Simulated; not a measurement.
Theory: DFT PBE, scalar-relativistic, plane waves, PAW. Settings: cutoff 420 eV, Γ-centred meshes spaced at most about 0.3 Å⁻¹ (2π included), Gaussian smearing. No spin polarisation.

These are static total energies at zero pressure.

Question: Which of these relaxed structures of Zn3P2 is the lowest in energy?
A.

```cif
data_structure
_symmetry_space_group_name_H-M 'R-3m:H'
_symmetry_Int_Tables_number 166
_cell_length_a 6.6193
_cell_length_b 6.6193
_cell_length_c 9.6006
_cell_angle_alpha 90.000
_cell_angle_beta 90.000
_cell_angle_gamma 120.000
_cell_volume 364.30
loop_
_atom_site_label
_atom_site_type_symbol
_atom_site_symmetry_multiplicity
_atom_site_Wyckoff_symbol
_atom_site_fract_x
_atom_site_fract_y
_atom_site_fract_z
_atom_site_occupancy
Zn1 Zn 9 e 0.16667 0.33333 0.33333 1
P1 P 6 c 0.33333 0.66667 0.87360 1
```

B.

```cif
data_structure
_symmetry_space_group_name_H-M 'P4_2/nmc:1'
_symmetry_Int_Tables_number 137
_cell_length_a 8.1118
_cell_length_b 8.1118
_cell_length_c 11.4458
_cell_angle_alpha 90.000
_cell_angle_beta 90.000
_cell_angle_gamma 90.000
_cell_volume 753.15
loop_
_atom_site_label
_atom_site_type_symbol
_atom_site_symmetry_multiplicity
_atom_site_Wyckoff_symbol
_atom_site_fract_x
_atom_site_fract_y
_atom_site_fract_z
_atom_site_occupancy
Zn1 Zn 8 g 0.50000 0.71648 0.60628 1
Zn2 Zn 8 g 0.50000 0.78359 0.88571 1
Zn3 Zn 8 g 0.50000 0.74699 0.14848 1
P1 P 4 c 0.50000 0.50000 0.74628 1
P2 P 4 d 0.50000 0.00000 0.74617 1
P3 P 8 f 0.75413 0.75413 0.50000 1
```

Answer: B. The other, A, lies 220 meV/atom higher. Forms: B P4_2/nmc; A R-3m. Counting P atoms around Zn (those within 1.25 times the shortest such distance or 1.15 times the sum of covalent radii; a plus sign parts nearer from farther groups; a slash parts the counts of unlike sites): B has Zn 2+2/3+1; A has Zn 2. Origin: A, invented; B, reached from a Materials Project cell.

Weakly bound directions are ill-defined at this level, which has no dispersion term (R-3m), and this can change margins and order among such cells. Cells relaxed within their symmetry can be saddle points. Some structure types and database cells were kept out of the candidates from the start, so a known form may be missing.
